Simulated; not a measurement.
**One relaxed cell of BaO at several levels**

A database entry relaxed whole under r2SCAN at zero pressure (Fm-3m, No. 225):

```
Ba O
1.0
     0.00000    2.77220    2.77220
     2.77220    0.00000    2.77220
     2.77220    2.77220    0.00000
Ba O
1 1
Cartesian
  0.0000 0.0000 0.0000
  2.7722 2.7722 2.7722
```

Single points on this cell with plane-wave PAW DFT (r2SCAN 500 eV, hybrids 420 eV; fermi-dirac occupations of width 0.020 eV; no moments): r2SCAN on a 10×10×10 Γ-centred mesh; r2SCAN with spin-orbit coupling on a 10×10×10 Γ-centred mesh; HSE06 on a 8×8×8 Γ-centred mesh; PBE0 on a 8×8×8 Γ-centred mesh.

Problem. How do gap, pressure and charges move from level to level?

Solution. The runs give:

```tsv
level	gap (eV), or kind	pressure (GPa)	Bader charge of Ba (e)	Bader charge of O (e)
r2SCAN	2.38	0.0	+1.48	-1.48
r2SCAN with spin-orbit coupling	2.34	0.0	+1.48	-1.48
HSE06	3.32	-0.5	+1.50	-1.50
PBE0	4.05	-0.5	+1.51	-1.51
```

Under r2SCAN the gap is 2.38 eV, over mesh and band path. HSE06 moves it by +0.95 eV and PBE0 by +1.68 eV; PBE0 keeps its exact exchange at long range, which widens the gap over HSE06's by 0.73 eV on their common mesh. Spin-orbit coupling moves the r2SCAN gap by -0.04 eV.

Caveats: the relaxation kept the start's symmetry; HSE06 is read on its mesh and at the zone's corners, PBE0 on its mesh alone; hybrid pressures are good to a few tenths of a GPa; pressure is positive in compression.

Timing: 5 timed runs behind this (inputs of 2 atoms) took 2.8 to 78 s of wall time each (median 11 s), on 2 threads of AMD EPYC 9R45 (Zen 5). Launch command: `dft run input.yaml --threads 2 --pin off --max-ram 5632MiB --backend cpu --events-out ev --progress --plain --runs-dir out`. The hosts were shared, and the program was a development build.
